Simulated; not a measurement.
LiO:

```
Li O
1.0
     2.53812    0.00000    0.00000
     0.00000    2.53812    0.00000
     0.00000    0.00000    2.53812
Li O
1 1
Direct
  0.48935 0.54891 0.46859
  0.01065 0.95109 0.03141
```

The cell comes from a database or a generator and needn't be the stable form of this composition.

The cell isn't the ideal one: atom 1 moved 0.30 Å.

Program: an electronic-structure code. Alike in all runs: task single point; level HSE06 form with a typed share of exact exchange; potentials or basis built-in PAW; no spin polarisation; cell atom 1 moved 0.30 Å; k mesh 5 × 5 × 5; cutoff (eV) 420; smearing fermi-dirac 0.05 eV; the mesh is coarse, so values aren't converged.

Task: Order these runs on this cell by their pressure, lowest first.
A. share of exact exchange 0.2
B. share of exact exchange 0.05
C. share of exact exchange 0.3

Result: C (-7.9 GPa), A (-6.2 GPa), B (-3.6 GPa).

Caveats: all runs use coarse meshes; an odd number of electrons without spin polarisation forces a metal; a magnetic or distorted state may lie lower; the PAW data sets come from PBE, with cores solved anew for the run's functional, which leaves a small shift of forces and pressure; the thresholds are loose for stress.

Timing: 3 timed runs behind this (inputs of 2 atoms) needed 8.4 to 13 s of wall time each, on 2 threads of Arm Neoverse V1. Launch command: `dft run input.yaml --threads 2 --pin off --max-ram 5632MiB --backend cpu --events-out ev --progress --plain --runs-dir out`. The hosts were shared, so the times are rough. The program was a development build.
